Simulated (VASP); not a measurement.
Input of a VASP 6.6.1 run:

The input INCAR:

```
SYSTEM = AlH3
PREC     = Accurate       ! precision mode
ENCUT    = 520            ! plane-wave cutoff, eV
EDIFF    = 1E-6           ! SCF threshold, eV
ISMEAR   = -1             ! smearing method
SIGMA    = 0.05           ! smearing width, eV
LREAL    = .FALSE.        ! projectors in reciprocal space
LASPH    = .TRUE.         ! aspherical terms in the spheres
NELM     = 80             ! most SCF steps
ALGO     = Normal         ! electronic algorithm
ISIF     = 2              ! what is computed and relaxed
LWAVE    = .FALSE.        ! write WAVECAR
LCHARG   = .FALSE.        ! write CHGCAR
GGA      = PE             ! functional
NBANDS   = 16             ! bands
```

File KPOINTS:

```
Automatic mesh
0
G
  4 4 4
  0 0 0
```

Contents of POSCAR:

```
AlH3
1.0
    2.2060861200      3.8210532500      0.0000001600
   -2.2060861200      3.8210532500      0.0000001600
    0.0000000000     -2.5473690000      3.9017408900
Al H
2 6
Direct
    0.0099422967     -0.0124571008     -0.0060690856
    0.4942720246      0.5077923490      0.5053682177
    0.9453911486      0.5476727676      0.7593276552
    0.2739940646      0.9102888072      0.7826741695
    0.5912165431      0.2302600996      0.7315006170
    0.0945109073      0.4073128391      0.2381293238
    0.6299104918      0.1561592676      0.1539802081
    0.3521625077      0.8731711798      0.3531456452
```

Potentials or basis: VASP PAW PBE potentials, release 64 (Al, H).

Launch:

```bash
$ cat potpaw_PBE.64/Al/POTCAR potpaw_PBE.64/H/POTCAR > POTCAR
$ mpirun -np 1 vasp_std > vasp.out
```

(1) Estimate the band gap on the k mesh.

(2) Estimate the pressure.

(3) Predict the largest force.

## Answers

(1) 1.32 eV, indirect (least direct gap 2.79 eV).

(2) -1.8 GPa.

(3) 0.894 eV/Å.

Caveat: the k mesh is coarse (spacing up to 0.43 Å⁻¹), so the values aren't converged.

Time and hardware: the PBE single point behind this (8 atoms in its input) needed 26 s on one MPI rank of AMD EPYC 9R45 (Zen 5). The host was shared, so the time is rough.
